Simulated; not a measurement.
## Calculated gradients around a point defect for MoS2 with an S vacancy

Defect: an S vacancy, neutral cell, 53 atoms; a supercell of MoS2 (space group P6_3/mmc) built from a structure deposited in the COD, with the ions relaxed around the defect (PBE).

Space group P3m1 (No. 156); a = 9.4200, c = 12.5300 Å, γ = 120.00°.

```csv
site,Wyckoff,site symmetry,x,y,z
Mo1,1a,3m.,0.0000,0.0000,0.2502
Mo2,6e,1,0.0000,0.3333,0.2507
Mo6,1b,3m.,0.3333,0.6667,0.2509
Mo8,1c,3m.,0.6667,0.3333,0.2509
Mo10,3d,.m.,0.1083,0.8917,0.7519
Mo12,3d,.m.,0.1112,0.5556,0.7470
Mo14,3d,.m.,0.4415,0.2207,0.7495
S19,6e,1,0.9994,0.3258,0.6239
S23,1b,3m.,0.3333,0.6667,0.6211
S25,1c,3m.,0.6667,0.3333,0.6251
S27,3d,.m.,0.1112,0.8888,0.1250
S29,3d,.m.,0.1112,0.5556,0.1253
S31,3d,.m.,0.4446,0.2223,0.1252
S36,1a,3m.,0.0000,0.0000,0.8778
S37,6e,1,0.0029,0.3342,0.8746
S41,1b,3m.,0.3333,0.6667,0.8715
S43,1c,3m.,0.6667,0.3333,0.8738
S45,3d,.m.,0.1108,0.8892,0.3761
S47,3d,.m.,0.1109,0.5555,0.3763
S49,3d,.m.,0.4442,0.2221,0.3763
```

One atom of each set is listed.

The vacancy sits at fractional position (0.0000, 0.0000, 0.6250).

The numbers come from a DFT calculation (PBE, plane waves and PAW (field gradients read without the response of the frozen cores, which leaves them typically 4 to 6 % off), scalar-relativistic, 420 eV cutoff, Γ-centred 3×3×2 k-points, Fermi–Dirac smearing 0.01 eV).

Conventions: |V_zz| ≥ |V_yy| ≥ |V_xx|, η = (V_xx − V_yy)/V_zz, C_Q = eQV_zz/h.

Moments used: Q(95Mo) = -22.00 mb; Q(33S) = -69.40 mb.

Task: List the sites by distance from the defect with their parameters.

Result: The run is not spin-polarised.

| site | atoms alike | distance (Å) | V_zz (10²¹ V/m²) | η | C_Q (MHz) |
| --- | --- | --- | --- | --- | --- |
| Mo10 | 3 | 2.38 | -9.66 | 0.33 | 5.14 |
| S19 | 6 | 3.07 | -4.45 | 0.42 | 7.47 |
| S36 | 1 | 3.17 | -4.69 | 0.00 | 7.87 |
| S45 | 3 | 3.60 | -5.22 | 0.01 | 8.75 |
| Mo14 | 3 | 3.92 | -7.79 | 0.01 | 4.15 |
| S37 | 6 | 4.43 | -5.83 | 0.35 | 9.78 |
| Mo8 | 1 | 7.18 | -7.17 | 0.00 | 3.82 |
| S29 | 3 | 7.89 | -5.13 | 0.00 | 8.60 |

The nearest sites are listed, then the nearest (where missing) and the farthest of each element: 8 of 20 sites, with |V_zz| up to 7.28 on the others.

In the pure host the sites of Mo and S aren't cubic and carry a gradient already, which isn't given here, so their values aren't the defect's effect alone.

The defect repeats with the cell of 53 atoms, so it feels its images. Mo8 and S29 lie about as near to a second image as to the first, so V_zz and η there (zeros too) aren't those beside a lone defect. Without spin–orbit coupling (the program notes it for Mo) the gradients can shift by some per cent, and by up to a factor of two as the program warns.

Timing: the run behind this (53 atoms in its input) took 2.6 min (wall time) on 4 threads of Intel Xeon 6975P-C (Granite Rapids), with a peak memory of 5.9 GiB. Launch command: `dft run input.yaml --threads 4 --pin off --max-ram 8192MiB --backend cpu --events-out ev --progress --plain --runs-dir out`. The machine was shared, and the program was a development build.
